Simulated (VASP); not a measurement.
Crystal: TiBe2.

```
Ti Be
1.0
     0.00000    3.21886    3.21886
     3.21886    0.00000    3.21886
     3.21886    3.21886    0.00000
Ti Be
2 4
Direct
  0.50000 0.50000 0.50000
  0.75000 0.75000 0.75000
  0.12500 0.12500 0.12500
  0.62500 0.12500 0.12500
  0.12500 0.12500 0.62500
  0.12500 0.62500 0.12500
```

The cell comes from a database or a generator and needn't be the stable form of this composition.

Program: VASP 6.6.1. Alike in all runs: no spin polarisation; cell as given; k mesh 7 × 7 × 7; cutoff (eV) 520. Hardware: 1 thread of Intel(R) Xeon(R) 6975P-C (Granite Rapids) (shared host).

Q: Order these runs on this cell by their wall time, lowest first.
A. task single point; level LDA; potentials or basis VASP PAW LDA potentials, release 64 (Ti_sv, Be); smearing gaussian 0.02 eV; further INCAR settings ALGO = Normal; EDIFF = 1e-07
B. task single point; level TB-mBJ; potentials or basis VASP PAW PBE potentials, release 64 (Ti_sv, Be); smearing methfessel-paxton 0.2 eV; further INCAR settings ALGO = Normal; EDIFF = 1e-06
C. task band structure; level MS2; potentials or basis VASP PAW PBE potentials, release 64 (Ti_sv, Be); smearing methfessel-paxton 0.2 eV; further INCAR settings ALGO = Normal; EDIFF = 1e-07

A: A (15 s), B (66 s), C (280 s).

Runs at the PBE level aren't shown here.
